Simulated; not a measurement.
The system is YN.

```
CELL_PARAMETERS angstrom
0.00000 2.64799 2.64799
2.64799 0.00000 2.64799
2.64799 2.64799 0.00000
ATOMIC_POSITIONS crystal
Y 0.00000 0.00000 0.00000
N 0.25000 0.25000 0.25000
```

The cell comes from a database or a generator and needn't be the stable form of this composition.

```yaml
Program: an electronic-structure code
Task: relaxation of cell and atoms
Functional: RPBE
Dispersion: D3(BJ)
Potentials_or_basis: built-in PAW
Cutoff: "420 eV (not typed: the program's choice for these potentials)"
k_mesh: 9 × 9 × 9
Occupations: fermi-dirac, width 0.05 eV
Spin: no spin polarisation
```

At the start: volume 18.57 Å³/atom.

**Question.** Where does the relaxation end?

**Answer.** It ends after 7 steps and the volume is 16.12 Å³/atom (-13.2 %); space group F-43m (No. 216, to 0.05 Å).

Step by step:
| step | energy change (eV) | largest force (eV/Å) | volume (Å³) |
| --- | --- | --- | --- |
| 1 | 0.0000 | 0.0000 | 37.13 |
| 2 | -0.2677 | 0.0000 | 31.96 |
| 3 | -0.2684 | 0.0000 | 32.35 |
| 4 | -0.2686 | 0.0000 | 32.28 |
| 5 | -0.2652 | 0.0000 | 32.28 |
| 6 | -0.2653 | 0.0000 | 32.23 |
| 7 | -0.2653 | 0.0000 | 32.23 |

Final structure:
```
Y N
1.0
     0.00000    2.52593    2.52593
     2.52593    0.00000    2.52593
     2.52593    2.52593    0.00000
Y N
1 1
Direct
  0.00000 0.00000 0.00000
  0.25000 0.25000 0.25000
```

Caveat: the plane-wave basis is chosen anew once the cell has moved, so the energies of steps on either side of that aren't comparable; the PAW data sets come from PBE, with cores solved anew for the run's functional, which leaves a small shift of forces and pressure.

The RPBE+D3(BJ) cell relaxation behind this (2 atoms in its input) needed 6.2 s on 2 threads of Arm Neoverse V2, with a peak memory of 0.31 GiB. Launch command: `dft run input.yaml --threads 2 --pin off --max-ram 5632MiB --backend cpu --events-out ev --progress --plain --runs-dir out`. The host was shared with other jobs. The program was a development build.
